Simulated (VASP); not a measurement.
# Al2Ru (I4/mmm) in VASP: a series of runs, part 2 of 2

VASP 6.6.1.

### Step 3. Single point, TB-mBJ

Al2Ru.cif

```cif
data_Al2Ru
_cell_length_a 3.12084324
_cell_length_b 3.12084324
_cell_length_c 8.44361118
_cell_angle_alpha 90.00000000
_cell_angle_beta 90.00000000
_cell_angle_gamma 90.00000000
_space_group_name_H-M_alt 'I4/mmm'
_space_group_name_Hall '-I 4 2'
_space_group_IT_number 139
loop_
_space_group_symop_operation_xyz
'x,y,z'
'-x,-y,-z'
'-y,x,z'
'y,-x,-z'
'-x,-y,z'
'x,y,-z'
'y,-x,z'
'-y,x,-z'
'x,-y,-z'
'-x,y,z'
'-y,-x,-z'
'y,x,z'
'-x,y,-z'
'x,-y,z'
'y,x,-z'
'-y,-x,z'
'x+1/2,y+1/2,z+1/2'
'-x+1/2,-y+1/2,-z+1/2'
'-y+1/2,x+1/2,z+1/2'
'y+1/2,-x+1/2,-z+1/2'
'-x+1/2,-y+1/2,z+1/2'
'x+1/2,y+1/2,-z+1/2'
'y+1/2,-x+1/2,z+1/2'
'-y+1/2,x+1/2,-z+1/2'
'x+1/2,-y+1/2,-z+1/2'
'-x+1/2,y+1/2,z+1/2'
'-y+1/2,-x+1/2,-z+1/2'
'y+1/2,x+1/2,z+1/2'
'-x+1/2,y+1/2,-z+1/2'
'x+1/2,-y+1/2,z+1/2'
'y+1/2,x+1/2,-z+1/2'
'-y+1/2,-x+1/2,z+1/2'
loop_
_atom_site_label
_atom_site_type_symbol
_atom_site_symmetry_multiplicity
_atom_site_Wyckoff_symbol
_atom_site_fract_x
_atom_site_fract_y
_atom_site_fract_z
_atom_site_occupancy
Ru1 Ru 2 a 0.0000000000 0.0000000000 0.0000000000 1
Al1 Al 4 e 0.0000000000 0.0000000000 0.3407978100 1
```

POSCAR

```
Ru Al
 1.0000000000000000
     3.1208432400000001    0.0000000000000000    0.0000000000000000
     0.0000000000000000    3.1208432400000001    0.0000000000000000
     0.0000000000000000    0.0000000000000000    8.4436111799999995
 Ru  Al 
   2   4
Cartesian
  0.0000000000000000  0.0000000000000000  0.0000000000000000
  1.5604216200000001  1.5604216200000001  4.2218055899999998
  0.0000000000000000  0.0000000000000000  2.8775641986355160
  0.0000000000000000  0.0000000000000000  5.5660469813644839
  1.5604216200000001  1.5604216200000001  7.0993697886355154
  1.5604216200000001  1.5604216200000001  1.3442413913644837
```

INCAR.step1

```
  PREC = Accurate
  ENCUT = 520
  EDIFF = 1E-5
  ISMEAR = 1
  SIGMA = 0.2
  LREAL = False
  LASPH = True
  NELM = 100
  ALGO = Normal
  ISIF = 2
  LWAVE = True
  GGA = PE
```

INCAR.step2

```
  PREC = Accurate
  ENCUT = 520
  EDIFF = 1E-7
  ISMEAR = 1
  SIGMA = 0.2
  LREAL = False
  LASPH = True
  NELM = 100
  ALGO = Normal
  ISIF = 2
  LWAVE = False
  LCHARG = True
  METAGGA = MBJ
  LELF = True
  LVHAR = True
  ISTART = 1
```

KPOINTS

```
regular mesh
0
Gamma
  9 9 3
```

Potentials or basis: VASP PAW PBE potentials, release 64 (Ru_pv, Al).

On the command line:

```
ase convert -i cif -o vasp Al2Ru.cif POSCAR
cat potpaw_PBE.64/Ru_pv/POTCAR potpaw_PBE.64/Al/POTCAR > POTCAR
cp INCAR.step1 INCAR
mpirun -np 1 vasp_std > vasp.out
cp INCAR.step2 INCAR
mpirun -np 1 vasp_std > vasp.out
```

OUTCAR:

```text
PREC = Accurate
   ENCUT = 520
   EDIFF = 1E-7
   ISMEAR = 1
   LREAL = False
   LASPH = True
   NELM = 100
   ISIF = 2
   METAGGA = MBJ
   ISTART = 1

 ion  position               nearest neighbor table
   1  0.000  0.000  0.000-   5 2.58   6 2.58   5 2.58   6 2.58   5 2.58   6 2.58   5 2.58   6 2.58
                             3 2.88   4 2.88
   2  0.500  0.500  0.500-   3 2.58   4 2.58   3 2.58   4 2.58   3 2.58   4 2.58   3 2.58   4 2.58
                             5 2.88   6 2.88
   3  0.000  0.000  0.341-   2 2.58   2 2.58   2 2.58   2 2.58   6 2.69   6 2.69   6 2.69   6 2.69
                             4 2.69   1 2.88
[... 880 lines left out ...]
  Total      -17.6581478    -17.6581478    -20.1275400      0.0000000      0.0000000      0.0000000
  in kB     -344.0199237   -344.0199237   -392.1291651      0.0000000      0.0000000      0.0000000
  external PRESSURE =    -360.0563375 kB  Pullay stress =       0.0000000 kB

 VOLUME and BASIS-vectors are now :
 -----------------------------------------------------------------------------
  energy-cutoff  :      520.00
  volume of cell :       82.24
      direct lattice vectors                 reciprocal lattice vectors
     3.120843240  0.000000000  0.000000000     0.320426219  0.000000000  0.000000000
     0.000000000  3.120843240  0.000000000     0.000000000  0.320426219  0.000000000
     0.000000000  0.000000000  8.443611180     0.000000000  0.000000000  0.118432739

 POSITION                                       TOTAL-FORCE (eV/Angst)
 -----------------------------------------------------------------------------------
      0.00000      0.00000      0.00000         0.000000     -0.000000      0.000000
      1.56042      1.56042      4.22181        -0.000000     -0.000000      0.000000
      0.00000      0.00000      2.87756         0.000000      0.000000      0.218101
      0.00000      0.00000      5.56605        -0.000000      0.000000     -0.218101
      1.56042      1.56042      7.09937         0.000000      0.000000      0.218101
      1.56042      1.56042      1.34424        -0.000000     -0.000000     -0.218101
 -----------------------------------------------------------------------------------
    total drift:                                0.000000      0.000000      0.000000

  FREE ENERGIE OF THE ION-ELECTRON SYSTEM (eV)
  ---------------------------------------------------
  free  energy   TOTEN  =       508.9817270657 eV

  energy  without entropy=      508.9769113456  energy(sigma->0) =      508.98012183
```

OSZICAR.step1:

```text
N       E                     dE             d eps       ncg     rms          rms(c)
DAV:   1     0.285771286863E+03    0.28577E+03   -0.21535E+04  1664   0.156E+03
DAV:   2    -0.277579829099E+02   -0.31353E+03   -0.30845E+03  1632   0.391E+02
DAV:   3    -0.389986285224E+02   -0.11241E+02   -0.10984E+02  1888   0.666E+01
DAV:   4    -0.391144854699E+02   -0.11586E+00   -0.11582E+00  1688   0.733E+00
DAV:   5    -0.391170776419E+02   -0.25922E-02   -0.25919E-02  1888   0.102E+00    0.181E+01
DAV:   6    -0.380692349994E+02    0.10478E+01   -0.18238E+01  1632   0.293E+01    0.527E+00
DAV:   7    -0.375493192269E+02    0.51992E+00   -0.56397E+00  1616   0.159E+01    0.439E+00
DAV:   8    -0.374150316033E+02    0.13429E+00   -0.47663E-01  1600   0.544E+00    0.849E-01
DAV:   9    -0.374093789498E+02    0.56527E-02   -0.29268E-02  1776   0.111E+00    0.444E-01
DAV:  10    -0.374084546811E+02    0.92427E-03   -0.78042E-03  1600   0.649E-01    0.125E-01
DAV:  11    -0.374084127088E+02    0.41972E-04   -0.88100E-04  1640   0.219E-01    0.564E-02
DAV:  12    -0.374083916274E+02    0.21081E-04   -0.90328E-05  1544   0.678E-02    0.843E-03
DAV:  13    -0.374083903648E+02    0.12626E-05   -0.74220E-06   896   0.180E-02
   1 F= -.37408390E+02 E0= -.37410056E+02  d E =0.499737E-02
```

Run time: 2.7 min. Hardware: 1 thread of Intel Xeon Platinum 8375C at 2.90GHz (Ice Lake), shared host; peak memory 0.22 GiB.

Results:

```
Band gap on the k mesh : none (metal or under the smearing width)
```

Levels at points of the mesh, in eV from the Fermi level:
```csv
k point,band 17,band 18,band 19,band 20,band 21,band 22,band 23,band 24
"(0.00, 0.00, 0.00)",-1.79,-1.79,-1.23,-1.21,2.34,3.14,3.14,4.89
```

Caveat: the PAW data sets were made with another functional, which shifts forces and pressure a little.

### Step 4. The reference run

An earlier run on the cell as given: functional PBE; potentials or basis VASP PAW PBE potentials, release 64 (Ru_pv, Al); cutoff 520 eV; k mesh 12 × 12 × 12; occupations fermi-dirac, width 0.05 eV; no spin polarisation.

* Pressure: 3.9 GPa
* Largest force: 0.055 eV/Å
* Band gap on the k mesh: none (metal or under the smearing width)

### Step 5. The runs side by side

| task | level | k mesh | smearing | gap on the mesh (eV) | pressure (GPa) |
| --- | --- | --- | --- | --- | --- |
| density of states | r2SCAN+rVV10 | 9 × 9 × 3 | tetrahedron | none | -0.8 |
| single point | TB-mBJ | 9 × 9 × 3 | methfessel-paxton 0.2 eV | none | - |
| single point | PBE | 12 × 12 × 12 | fermi-dirac 0.05 eV | none | 3.9 |

Alike in all rows: potentials or basis VASP PAW PBE potentials, release 64 (Ru_pv, Al); no spin polarisation; cell as given; cutoff (eV) 520.

Every run on the cell as given and a fine mesh finds a metal.

Caveats: the PAW data sets were made with another functional, which shifts forces and pressure a little (some runs); pairwise dispersion overbinds metals, which lowers pressure and volume (some runs); tetrahedron occupations give inexact forces and stress in metals (some runs).

Total energies depend on the potentials used, so only differences within one code and one set of settings carry meaning.
